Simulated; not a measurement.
# SrGaSiH, one cell by several methods

```xyz
4
Lattice="4.1881 0.0000 0.0000 -2.0940 3.6270 0.0000 0.0000 0.0000 5.0025" Properties=species:S:1:pos:R:3 pbc="T T T"
Sr    0.0000    0.0000    0.0000
Ga    2.0940    1.2090    2.7484
Si    0.0000    2.4180    2.2231
H     2.0940    1.2090    4.5178
```

Atom numbers follow the list: Sr1, Ga2, Si3, H4.

The cell is COD entry 4124020, as deposited and not checked against the literature; nothing was relaxed.

All numbers are computed: DFT, PBEsol, PAW with the program's default frozen-core files, scalar-relativistic; DFT, PBEsol, all-electron PAW with datasets made for the crystal, scalar-relativistic; DFT, PBEsol, all-electron LAPW, scalar-relativistic.

For PAW: a Γ-centred 7×7×5 k mesh, Fermi–Dirac smearing of 0.02 eV, cutoff 420 eV, no spin polarisation; the PAW files were made with PBE, and the program remakes their frozen cores for this functional. The crystal-made all-electron datasets (AE datasets) take a cutoff of 340 eV at this cell. LAPW targets a basis error of 0.5 meV/atom. The runs share mesh, smearing and spin set-up. Plane-wave (PAW) pressures include the program's estimate of the Pulay term.

Stress and pressure are positive in compression.

No spin–orbit coupling: at heavy atoms the gradients can be off by tens of per cent for that reason.

Levels count from the top of the valence band.

```tsv
quantity	PAW	AE datasets	LAPW
pressure (GPa)	-2.36	-2.37	-2.37
stress xx (GPa)	-2.29	-2.30	-2.30
stress zz (GPa)	-2.50	-2.51	-2.51
force on Sr1, z (eV/Å)	-0.029	-0.028	-0.028
force on Ga2, z (eV/Å)	0.011	0.012	0.012
force on Si3, z (eV/Å)	0.036	0.035	0.035
force on H4, z (eV/Å)	-0.018	-0.019	-0.019
band gap (eV)	0.363	0.365	0.365
highest filled level at A (eV)	0.000	0.000	0.000
lowest empty level at A (eV)	1.039	1.041	1.041
highest filled level at L (eV)	-1.673	-1.674	-1.674
lowest empty level at L (eV)	1.270	1.273	1.273
highest filled level at M (eV)	-0.831	-0.831	-0.831
lowest empty level at M (eV)	0.363	0.365	0.365
largest principal field gradient Vzz at Sr1 (10²¹ V/m²)	3.46	3.41	–
largest principal field gradient Vzz at Ga2 (10²¹ V/m²)	5.80	5.81	–
largest principal field gradient Vzz at Si3 (10²¹ V/m²)	-2.63	-2.68	–
largest principal field gradient Vzz at H4 (10²¹ V/m²)	0.28	0.27	–
```

PAW's pressure differs from the LAPW value by about 0.01 GPa or less.

Run times: 3 timed runs behind this (inputs of 4 atoms) took 51 s to 2.2 min of wall time each, on one thread of AMD EPYC 7R43 (Zen 3). Launch command: `dft run input.yaml --threads 1 --pin off --max-ram 4096MiB --backend cpu --events-out ev --progress --plain --runs-dir out`. The hosts were shared with other jobs. The program was a development build.
